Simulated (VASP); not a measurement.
Crystal: BiClO.

```xyz
6
Lattice="3.8855 0.0000 0.0000 0.0000 3.8855 0.0000 0.0000 0.0000 7.3489" Properties=species:S:1:pos:R:3 pbc="T T T"
Bi    0.0000    1.9428    4.9308
Bi    1.9428    0.0000    2.4181
Cl    1.9428    0.0000    6.2671
Cl    0.0000    1.9428    1.0818
O     1.9428    1.9428    3.6745
O     0.0000    0.0000    3.6745
```

Base run:

```yaml
Program: VASP 6.6.1
Functional: revTPSS
Potentials_or_basis: VASP PAW PBE potentials, release 64 (Bi_d, Cl, O)
Cutoff: 520 eV
k_mesh: 7 × 7 × 4
Occupations: fermi-dirac, width 0.05 eV
Spin: no spin polarisation
```

Its results: band gap on the k mesh 2.63 eV, indirect (least direct gap 3.01 eV); pressure 2.0 GPa; largest force 0.340 eV/Å.

Question: The run is repeated on the same cell with these changes: functional from revTPSS to TPSS; further incar settings from ALGO = Normal; EDIFF = 1e-06; NBANDS = 37 to ALGO = Normal; EDIFF = 1e-07; NBANDS = 37. What comes out?

Answer: Band gap on the k mesh 2.68 eV, indirect (least direct gap 3.06 eV); pressure 2.5 GPa; largest force 0.332 eV/Å.

Caveats: the PAW data sets were made with another functional, which shifts forces and pressure a little; spin-orbit coupling is left out, which as a rule narrows the gap of such compounds by several tenths of an eV.

Wall time of the runs with 6 atoms in the input: TPSS band structure, 13 min; revTPSS band structure, 15 min. They ran on one MPI rank of Intel Xeon 6975P-C (Granite Rapids). Launch command: `mpirun -np 1 vasp_std > vasp.out`. This isn't a like-for-like benchmark. The hosts were shared with other jobs, which can slow a run.
